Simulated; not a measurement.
Starting structure of a cell relaxation (symmetry kept):

```cif
data_structure
_symmetry_space_group_name_H-M 'P6/mmm'
_symmetry_Int_Tables_number 191
_cell_length_a 4.8630
_cell_length_b 4.8630
_cell_length_c 3.0430
_cell_angle_alpha 90.000
_cell_angle_beta 90.000
_cell_angle_gamma 120.000
_cell_volume 62.32
loop_
_atom_site_label
_atom_site_type_symbol
_atom_site_symmetry_multiplicity
_atom_site_Wyckoff_symbol
_atom_site_fract_x
_atom_site_fract_y
_atom_site_fract_z
_atom_site_occupancy
Zr1 Zr 1 a 0.00000 0.00000 0.00000 1
Co1 Co 3 g 0.50000 0.00000 0.50000 1
B1 B 2 c 0.33333 0.66667 0.00000 1
```

Computed with DFT PBE, scalar-relativistic, plane waves, PAW.

Plane waves to 420 eV, a k mesh through Γ of 9×9×12 on the computed 6-atom cell and Gaussian smearing (0.10 eV); no spin polarisation.

Q: What does it relax to?

A: The volume drops by 0.04 Å³/atom to 10.35 Å³/atom, and the energy falls by 0.2 meV/atom. Final structure:
```xyz
6
Lattice="4.8489 0.0000 0.0000 -2.4244 4.1993 0.0000 0.0000 0.0000 3.0485" Properties=species:S:1:pos:R:3 pbc="T T T"
Zr    0.0000    0.0000    0.0000
Co    2.4244    0.0000    1.5243
Co    1.2122    2.0996    1.5243
Co   -1.2122    2.0996    1.5243
B     0.0000    2.7995    0.0000
B     2.4244    1.3998    0.0000
```

Run time: the PBE cell relaxation behind this (6 atoms in its input) took 77 s of wall time on one thread (processor not recorded). The command was `dft run input.yaml --threads 1 --pin off --max-ram 2560MiB --backend cpu --events-out ev --progress --plain --runs-dir out`. The program was a development build.
